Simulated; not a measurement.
# Al3GaN4: the cost of one run

Computed with an electronic-structure code (DFT PBE, scalar-relativistic, plane waves, PAW, unless a step's input says otherwise).

2 further runs of the same task are left out: 2 that didn't finish.

**1. Starting point**

Symmetry: Pm, No. 6, monoclinic system. The conventional cell has a = 5.038 Å, b = 3.125 Å, c = 5.411 Å, α = 90.00°, β = 90.04°, γ = 90.00°. Al (site symmetry m) has 4 N at 1.87 to 1.90 Å as nearest neighbours. Around Al (site symmetry m) lie 4 N at 1.89 to 1.90 Å. Ga (site symmetry m) is surrounded by 4 N at 1.93 to 1.96 Å. N (site symmetry m) has 3 Al at 1.89 Å and 1 Ga at 1.96 Å as nearest neighbours. N (site symmetry m) has 4 Al at 1.90 Å as nearest neighbours. N (site symmetry m) is surrounded by 2 Al at 1.87 to 1.89 Å and 2 Ga at 1.93 Å. N (site symmetry m) has 3 Al at 1.89 to 1.90 Å and 1 Ga at 1.95 Å as nearest neighbours.

As a file:

```
Al Ga N
1.0
     5.03769    0.00000    0.00000
     0.00000    3.12544    0.00000
    -0.00336    0.00000    5.41117
Al Ga N
3 1 4
Cartesian
  2.5188 1.5627 0.9052
  0.0010 1.5627 4.5181
  0.0034 0.0000 1.7943
  2.5152 0.0000 3.6047
  0.5526 0.0000 3.6054
  0.6170 1.5627 0.9046
  3.1503 1.5627 4.5523
  3.1400 0.0000 1.7601
```

The structure comes from the Materials Project (structure only).

**2. A change within a subgroup**

What differs from the listed cell: strain xx, yy, zz, yz, xz, xy = -0.7, -3.4, +0.0, -1.1, +1.6, -0.6 %; atoms moved by 0.15 Å root mean square, at most 0.25 Å.

Contents of input.yaml:

```yaml
crystal:
  lattice:
    - [5.0037899126, -0.0313848311, 0.0789406586]
    - [-0.0194714774, 3.0203918162, -0.0346923594]
    - [0.0814596863, -0.0600431025, 5.4084139097]
  atoms:
    - { symbol: Al, position: [0.5181560109, 0.4492711066, 0.1366031176] }
    - { symbol: Al, position: [0.0031456705, 0.4697770339, 0.8559098645] }
    - { symbol: Al, position: [0.0042422727, 0.0597772258, 0.3271438356] }
    - { symbol: Ga, position: [0.4988819234, 0.0189189497, 0.6613274495] }
    - { symbol: "N", position: [0.1194497545, -0.0149195099, 0.6492253011] }
    - { symbol: "N", position: [0.0948675576, 0.5116975613, 0.1732409374] }
    - { symbol: "N", position: [0.6177687312, 0.4927594143, 0.8470211924] }
    - { symbol: "N", position: [0.6270890629, 0.0127182183, 0.3495274536] }
basis:
  ecutwfc: 420
kpoints:
  mp_grid: { grid: [6, 8, 4] }
hamiltonian:
  xc: pbe
scf:
  occupations: { method: gaussian, width: 0.02 }
output:
  forces: true
  stress: true
  eigenvalues: true
  populations: true
```

Run with:

```
$ dft run input.yaml --threads 1 --pin off --max-ram 2560MiB --backend cpu --events-out ev --progress --plain --runs-dir out
```

Q: Estimate wall time and peak memory on 1 thread of Intel Xeon Platinum 8488C (Sapphire Rapids), shared host.

About 19 s, with a peak of 0.57 GiB.
